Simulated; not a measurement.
A relaxation computed with an electronic-structure code, from input to last step.

```yaml
crystal:
  lattice:
    - [3.3418440989, 0.0, 0.0]
    - [-1.6709220495, 2.8941218851, 0.0]
    - [0.0, 0.0, 9.3833836191]
  atoms:
    - { symbol: Nb, position: [0.3333333333, 0.6666666667, 0.119589597] }
    - { symbol: Nb, position: [0.6666666667, 0.3333333333, 0.880410403] }
    - { symbol: C, position: [1.0, 0.0, 0.0] }
    - { symbol: S, position: [0.3333333333, 0.6666666667, 0.7055369083] }
    - { symbol: S, position: [0.6666666667, 0.3333333333, 0.2944630917] }
    - { symbol: Na, position: [0.0, 0.0, 0.5] }
basis:
  ecutwfc: 420
kpoints:
  mp_grid: { grid: [12, 12, 4] }
hamiltonian:
  xc: pbe
  dispersion: d3bj
scf:
  occupations: { method: gaussian, width: 0.1 }
output:
  forces: true
  stress: true
  eigenvalues: true
relax:
  adjacent_minimum: "off"
  f_tol: 0.025
  max_steps: 70
  cell: { stress_tol: 0.12 }
```

```bash
dft run input.yaml --threads 2 --pin off --max-ram 5120MiB --backend cpu --events-out ev --progress --plain --runs-dir out
```

Computed with DFT PBE+D3(BJ), scalar-relativistic, plane waves, PAW.

Of 4 frames 4 are shown, positions in Å and forces in eV/Å; the SCF threshold varies from step to step. Steps run on the plane waves of an earlier cell, with a Pulay correction in the pressure. The basis is chosen afresh for the last frame, the zero of the energies, and can be on the way; energy and pressure step there, also at an unchanged geometry.

```xyz
6
Lattice="3.3418 0.0000 0.0000 -1.6709 2.8941 0.0000 0.0000 0.0000 9.3834" Properties=species:S:1:pos:R:3:forces:R:3 pbc="T T T" step=1 free_energy_over_end_meV_per_atom=0.05 pressure_GPa=-0.06
Nb    0.0000    1.9294    1.1222    0.0000    0.0000   -0.0850
Nb    1.6709    0.9647    8.2612    0.0000    0.0000    0.0850
C     3.3418    0.0000    0.0000    0.0000    0.0000    0.0000
S     0.0000    1.9294    6.6203    0.0000    0.0000   -0.0200
S     1.6709    0.9647    2.7631    0.0000    0.0000    0.0200
Na    0.0000    0.0000    4.6917    0.0000    0.0000    0.0000
6
Lattice="3.3408 0.0000 0.0000 -1.6704 2.8932 0.0000 0.0000 0.0000 9.3895" Properties=species:S:1:pos:R:3:forces:R:3 pbc="T T T" step=2 free_energy_over_end_meV_per_atom=0.03 pressure_GPa=0.14
Nb    0.0000    1.9288    1.1169    0.0000    0.0000    0.0740
Nb    1.6704    0.9644    8.2725    0.0000    0.0000   -0.0740
C     3.3408    0.0000    0.0000    0.0000    0.0000    0.0000
S     0.0000    1.9288    6.6269    0.0000    0.0000    0.0130
S     1.6704    0.9644    2.7625    0.0000    0.0000   -0.0130
Na    0.0000    0.0000    4.6947    0.0000    0.0000    0.0000
6
Lattice="3.3406 0.0000 0.0000 -1.6703 2.8931 0.0000 0.0000 0.0000 9.3924" Properties=species:S:1:pos:R:3:forces:R:3 pbc="T T T" step=3 free_energy_over_end_meV_per_atom=0.00 pressure_GPa=0.01
Nb    0.0000    1.9287    1.1200    0.0000    0.0000    0.0010
Nb    1.6703    0.9644    8.2724    0.0000    0.0000   -0.0010
C     3.3406    0.0000    0.0000    0.0000    0.0000    0.0000
S     0.0000    1.9287    6.6280    0.0000    0.0000    0.0040
S     1.6703    0.9644    2.7644    0.0000    0.0000   -0.0040
Na    0.0000    0.0000    4.6962    0.0000    0.0000    0.0000
6
Lattice="3.3406 0.0000 0.0000 -1.6703 2.8931 0.0000 0.0000 0.0000 9.3924" Properties=species:S:1:pos:R:3:forces:R:3 pbc="T T T" step=4 free_energy_over_end_meV_per_atom=0.00 pressure_GPa=0.01
Nb    0.0000    1.9287    1.1200    0.0000    0.0000    0.0010
Nb    1.6703    0.9644    8.2724    0.0000    0.0000   -0.0010
C     3.3406    0.0000    0.0000    0.0000    0.0000    0.0000
S     0.0000    1.9287    6.6280    0.0000    0.0000    0.0050
S     1.6703    0.9644    2.7644    0.0000    0.0000   -0.0050
Na    0.0000    0.0000    4.6962    0.0000    0.0000    0.0000
```

It took 23 s on 2 threads of Arm Neoverse V1, with other jobs on the host, peak memory 0.48 GiB.